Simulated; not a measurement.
## Ti3In: equation of state with r2SCAN

Ti3In:

```xyz
4
Lattice="0.0000 3.3211 3.3211 3.3211 0.0000 3.3211 3.3211 3.3211 0.0000" Properties=species:S:1:pos:R:3 pbc="T T T"
In    3.3211    3.3211    3.3211
Ti    1.6605    1.6605    1.6605
Ti    0.0000    0.0000    0.0000
Ti    4.9816    4.9816    4.9816
```

The cell comes from a database or a generator and needn't be the stable form of this composition.

```json
{"Program": "unnamed code", "Task": "equation of state", "Functional": "r2SCAN", "Potentials or basis": "built-in PAW", "Cutoff": "500 eV", "Density cutoff": "2000 eV", "k mesh": "7 × 7 × 7", "Occupations": "fermi-dirac, width 0.05 eV", "Spin": "no spin polarisation"}
```

The equilibrium volume is 17.94 Å³/atom. The bulk modulus is 114 GPa and the pressure derivative of the bulk modulus is 4.0.

Energy against volume, from the lowest point:
| volume (Å³/atom) | energy (meV/atom) |
| --- | --- |
| 17.216 | 11.02 |
| 17.582 | 2.57 |
| 17.948 | 0.00 |
| 18.315 | 2.74 |
| 18.681 | 10.27 |
| 19.047 | 22.12 |
| 19.414 | 37.89 |

All runs of the series together: 35 s on 2 threads of Arm Neoverse V2, with other jobs on the host.

Caveat: the PAW data sets were made with another functional, which shifts forces and pressure a little.
